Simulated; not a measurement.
# AgI: a single-point run

Wanted: a converged single-point run for AgI, and a check of what comes out. The structure is shown as the input types it.

The COD entry's cell or inner coordinates are ideal or old and differ from later refinements, so a difference from it is no clean test against experiment.

Program: an electronic-structure code. Level of theory: DFT, PBE, PAW with the program's default frozen-core files, scalar-relativistic. These are calculated values, not measurements.

1 further run of the same task is left out (it didn't finish).

## 1. Starting point

The structure is cubic, space group F-43m (No. 216). The conventional cell has a = 6.558 Å, b = 6.558 Å, c = 6.558 Å, α = 90.00°, β = 90.00°, γ = 90.00°. Around Ag (site symmetry -43m) lie 4 I at 2.84 Å. I (site symmetry -43m) has 4 Ag at 2.84 Å as nearest neighbours.

Coordinates:

```cif
data_structure
_symmetry_space_group_name_H-M 'F-43m'
_symmetry_Int_Tables_number 216
_cell_length_a 6.5582
_cell_length_b 6.5582
_cell_length_c 6.5582
_cell_angle_alpha 90.000
_cell_angle_beta 90.000
_cell_angle_gamma 90.000
_cell_volume 282.07
loop_
_atom_site_label
_atom_site_type_symbol
_atom_site_symmetry_multiplicity
_atom_site_Wyckoff_symbol
_atom_site_fract_x
_atom_site_fract_y
_atom_site_fract_z
_atom_site_occupancy
Ag1 Ag 4 a 0.00000 0.00000 0.00000 1
I1 I 4 c 0.25000 0.25000 0.25000 1
```

## 2. Input and run

Input file input.yaml:

```yaml
crystal:
  lattice:
    - [0.0, 3.2790904105, 3.2790904105]
    - [3.2790904105, 0.0, 3.2790904105]
    - [3.2790904105, 3.2790904105, 0.0]
  atoms:
    - { symbol: Ag, position: [0.0, 0.0, 0.0] }
    - { symbol: I, position: [0.75, 0.75, 0.75] }
kpoints:
  mp_grid: { grid: [7, 7, 7] }
scf:
  occupations: { method: fermi_dirac, width: 0.01 }
  max_iter: 75
hamiltonian:
  xc: pbe
  pseudopotentials: { kind: paw }
output:
  forces: true
  stress: true
  eigenvalues: true
  efg: { contact_densities: true }
basis:
  ecutwfc: "50 eV"
```

Launch:

```sh
dft run input.yaml --threads 1 --pin off --max-ram 2048MiB --backend cpu --events-out ev --progress --plain --runs-dir out
```

**Question.** How will this run end, and is anything wrong with its input?

The run converged and reported no error, with warnings (cutoff below recommended, gradients without spin orbit). It gives a pressure of -210 GPa, which is large.

In the input, basis.ecutwfc is 50 eV. The basis cutoff is far too low: the plane waves can't represent the orbitals near the cores. The potentials' recommended cutoff is 420 eV.

To check: delete basis.ecutwfc (the default then holds).

Time and hardware: of two timed runs behind this (inputs of 2 atoms), the shorter took 5.2 s of wall time and the longer 9.6 s, on one thread of Intel Xeon Platinum 8259CL (Skylake/Cascade Lake). The hosts were shared, so the times are rough. The program was a development build.
